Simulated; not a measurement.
The system is AlGaAs2.

```
As Ga Al
1.0
     2.00566    1.15797    6.54588
    -2.00566    1.15797    6.54588
     0.00000   -2.31594    6.54588
As Ga Al
2 1 1
Direct
  0.37473 0.37473 0.37473
  0.87516 0.87516 0.87516
  0.49987 0.49987 0.49987
  0.00024 0.00024 0.00024
```

The cell comes from a database or a generator and needn't be the stable form of this composition.

Base run:

* Program: an electronic-structure code
* Functional: r2SCAN
* Potentials or basis: built-in PAW
* Cutoff: 500 eV
* Density cutoff: 2000 eV
* k mesh: 8 × 8 × 8
* Occupations: fermi-dirac, width 0.05 eV
* Spin: no spin polarisation

Its results: band gap on the k mesh 1.34 eV, direct; pressure 0.1 GPa; largest force 0.020 eV/Å.

Task: After a change of settings the same cell gave: band gap on the k mesh 0.69 eV, direct; pressure -2.0 GPa; largest force 0.061 eV/Å. Which change was it?
A. functional from r2SCAN to PBEsol; cutoff from 500 eV to 420 eV; density cutoff from 2000 eV to 1680 eV
B. functional from r2SCAN to LDA; cutoff from 500 eV to 420 eV; density cutoff from 2000 eV to 1680 eV
C. functional from r2SCAN to PBEsol; cutoff from 500 eV to 420 eV; density cutoff from 2000 eV to 1680 eV; spin from no spin polarisation to spin-orbit coupling, no magnetisation; potential files from those of the base run to others of the same set

Result: B.

r2SCAN gives the wider gap, since meta-GGAs in the generalised Kohn-Sham scheme recover part of the derivative discontinuity.

Caveats: the PAW data sets come from PBE, with cores solved anew for the run's functional, which leaves a small shift of forces and pressure.

Not every run made on this cell is shown here.

Time and hardware: 7 timed runs behind this (inputs of 4 atoms) needed 16 s to 3.4 min of wall time each (median 84 s), on 2 threads of various AMD EPYC, Arm Neoverse and Intel Xeon processors, plus one NVIDIA H100 GPU for 2 of the runs. For example: LDA band structure, 16 s on 2 threads; PBEsol band structure, 22 s on 2 threads; r2SCAN band structure, 23 s on 2 threads; PBEsol band structure with spin-orbit coupling, 93 s on 2 threads. Each time covers all that its run computed. The hosts were shared, and the program was a development build.
